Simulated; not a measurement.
Crystal: HfIr3.

```xyz
4
Lattice="3.9260 0.0000 0.0000 0.0000 3.9260 0.0000 0.0000 0.0000 3.9260" Properties=species:S:1:pos:R:3 pbc="T T T"
Ir    1.9630    1.9630    0.0000
Ir    1.9630    0.0000    1.9630
Ir    0.0000    1.9630    1.9630
Hf    0.0000    0.0000    0.0000
```

```yaml
Program: an electronic-structure code
Task: single point
Functional: PBE
Potentials_or_basis: built-in PAW
Cutoff: "420 eV (not typed: the program's choice for these potentials)"
k_mesh: 7 × 7 × 7
Occupations: fermi-dirac, width 0.05 eV
Spin: no spin polarisation
```

On this cell: pressure 9.6 GPa; largest force zero by symmetry; band gap on the k mesh none (metal or under the smearing width).

The same run follows on a disturbed copy (atoms moved at random, drawn with an rms of 0.05 Å):

```
Ir Hf
1.0
     3.92600    0.00000    0.00000
     0.00000    3.92600    0.00000
     0.00000    0.00000    3.92600
Ir Hf
3 1
Cartesian
  1.9736 1.9769 -0.0312
  1.9814 -0.0309 1.9268
  0.0291 1.9827 1.9737
  -0.0530 -0.0746 0.0034
```

Q: What changes?

A: The energy (extrapolated to zero smearing) moves by +27.3 meV/atom; pressure 10.8 GPa; largest force 1.511 eV/Å; band gap on the k mesh none (metal or under the smearing width).

Forces in eV/Å, atoms in the order of the input:
```
Ir  -0.304 -0.804  0.210
Ir  -0.407  0.491  0.360
Ir  -0.199 -0.873 -0.346
Hf   0.910  1.186 -0.224
```

Stress tensor (GPa, compression positive):
```
10.92  0.64 -0.21
 0.64 10.71  0.21
-0.21  0.21 10.90
```

Cost: of two timed runs behind this (PBE single point; inputs of 4 atoms), the shorter took 1.8 s of wall time and the longer 33 s, on 2 threads of Arm Neoverse V1. Launch command: `dft run input.yaml --threads 2 --pin off --max-ram 5120MiB --backend cpu --events-out ev --progress --plain --runs-dir out`. The hosts were shared, and the program was a development build.
